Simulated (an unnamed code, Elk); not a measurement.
# Mg: Kohn–Sham core eigenvalues

```yaml
crystal:
  lattice:
    - [0.00000, 2.24426, 2.24426]
    - [2.24426, 0.00000, 2.24426]
    - [2.24426, 2.24426, 0.00000]
  atoms:
    - { symbol: Mg, position: [0.00000, 0.00000, 0.00000] }
```

Structure from Materials Project entry mp-1056702 (possibly hypothetical), not relaxed further.

Theory: DFT, PBE, all-electron APW+lo, Dirac cores, scalar-relativistic bands in Elk 11.2.3 with local patches.

Settings: a Γ-centred 11×11×11 k mesh, Fermi–Dirac smearing of 0.0816 eV, R·Kmax = 8 on the mean sphere radius, lmax = 10, no spin polarisation; local orbitals for empty d or f shells were added to the species files; the unnamed code's LAPW agrees with Elk's plain run of this crystal in finding no gap (where the two part, Elk's levels and gaps are left out).

Levels are Kohn–Sham eigenvalues in eV below the Fermi level. Cores are solved by the Dirac equation on point nuclei, without Breit or QED terms; the bands are scalar-relativistic. These are initial-state values: measured binding energies are usually larger (except deep s levels of the heaviest atoms), while splittings and shifts carry over better.

Mg (sphere radius 2.20 bohr, 10.48 e inside): 1s 1255.59

Shifts from these values (positive: deeper below the Fermi level) under changes of the run:

| change | Mg 1s (eV) |
| --- | --- |
| volume scaled by 0.94 | -0.11 |
| volume scaled by 0.98 | -0.04 |
| volume scaled by 1.01 | +0.02 |
| volume scaled by 1.04 | +0.07 |
| volume scaled by 0.96 | -0.08 |
| volume scaled by 0.99 | -0.02 |
| volume scaled by 1.02 | +0.04 |
| volume scaled by 1.06 | +0.11 |

Wall time: unnamed code, 4.2 s, on one thread of Arm Neoverse V2 or Intel Xeon 6975P-C (Granite Rapids). Time covers all that its run computed. The hosts were shared with other jobs. The unnamed code was a development build.
